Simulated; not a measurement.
**MnAu: one input, then a changed one**

The cell is the one relaxed in the Materials Project (mp-12674), not relaxed further here; entries there can be hypothetical.

First run: DFT, r2SCAN, all-electron LAPW, scalar-relativistic.

Command: `dft run input.yaml --threads 1 --pin off --max-ram 3072MiB --backend cpu --events-out ev --progress --plain --runs-dir out` The run took about 67 s on 1 thread of a shared machine.

```yaml
crystal:
  lattice:
    - [3.20775807, 0.0, 0.0]
    - [0.0, 3.20775807, 0.0]
    - [0.0, 0.0, 3.20775807]
  atoms:
    - { symbol: Mn, position: [0.5, 0.5, 0.5], spin: 4.0 }
    - { symbol: Au, position: [0.0, 0.0, 0.0] }
magnetization:
  spin_polarized: true
kpoints:
  mp_grid: { grid: [13, 13, 13] }
scf:
  occupations: { method: tetrahedron }
hamiltonian:
  xc: r2scan
  pseudopotentials: { kind: all_electron, lapw: { basis_error: 0.001 } }
output:
  forces: true
  stress: true
  eigenvalues: true
```

Result: converged; pressure 0.48 GPa; moment 4.33 μB; 15 SCF iterations.

Spin–orbit coupling is left out, though it moves levels of the heavy atoms by tenths of an eV or more.

The input is then changed:

```diff
@@ -5,6 +5,6 @@
     - [0.0, 0.0, 3.20775807]
   atoms:
-    - { symbol: Mn, position: [0.5, 0.5, 0.5], spin: 4.0 }
-    - { symbol: Au, position: [0.0, 0.0, 0.0] }
+    - { symbol: Mn, position: [0.5, 0.5, 0.5], spin: -2.0 }
+    - { symbol: Au, position: [0.0, 0.0, 0.0], spin: 4.0 }
 magnetization:
   spin_polarized: true
@@ -13,7 +13,9 @@
 scf:
   occupations: { method: tetrahedron }
+  mixing: { preconditioner: none }
 hamiltonian:
   xc: r2scan
   pseudopotentials: { kind: all_electron, lapw: { basis_error: 0.001 } }
+  hubbard: { sites: [{ species: Mn, l: d, u_eff: 5.0 }], double_counting: fll }
 output:
   forces: true
```

Question: Predict the outcome of the changed run.

Answer: It converged; pressure 10.51 GPa; moment -4.75 μB; 15 SCF iterations.
